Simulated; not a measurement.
**MnRh: the effect of target pressure**

The system is MnRh.

```
CELL_PARAMETERS angstrom
3.04400 0.00000 0.00000
0.00000 3.04400 0.00000
0.00000 0.00000 3.04400
ATOMIC_POSITIONS crystal
Rh 0.50000 0.50000 0.50000
Mn 0.00000 0.00000 0.00000
```

Alike in all runs:

- Program: an electronic-structure code
- Task: relaxation of cell and atoms
- Functional: PBEsol
- Potentials or basis: all-electron LAPW, scalar-relativistic
- Basis error allowed: 0.001 eV/atom
- k mesh: 9 × 9 × 9
- Occupations: fermi-dirac, width 0.05 eV
- Spin: collinear spin, ferromagnetic start
- Starting moments: [0.6, 4.0] μB

Each run relaxes the cell or the atoms first.

| target pressure | relaxed volume (Å³/atom) | moment (μB) |
| --- | --- | --- |
| 0 GPa | 13.33 | 4.03 |
| 5 GPa | 13.03 | 4.00 |
| 10 GPa | 12.76 | 3.97 |
| 20 GPa | ? | ? |
| 30 GPa | 11.91 | 3.86 |

Task: What does the run with target pressure 20 GPa give?

Result: Relaxed volume 12.30 Å³/atom; moment 3.92 μB.

Worked out: In Murnaghan's law V^(-B') rises as a straight line in P. The other rows fit best with B' = 4.2, V0 = 13.33 Å³/atom and B0 = 208 GPa, which gives 12.30 Å³/atom at 20 GPa, against the run's 12.30. A straight line through the other rows of the moment, of slope -0.00564 μB per GPa, gives 3.92 μB, against the run's 3.92.

Caveats: the volume moved by over 15 % (some runs).

Timing: 5 timed runs behind this (PBEsol cell relaxation; inputs of 2 atoms) needed 42 to 52 s of wall time each (median 46 s), on 2 threads of Arm Neoverse V2. Launch command: `dft run input.yaml --threads 2 --pin off --max-ram 6144MiB --backend cpu --events-out ev --progress --plain --runs-dir out`. The hosts were shared with other jobs. The program was a development build.
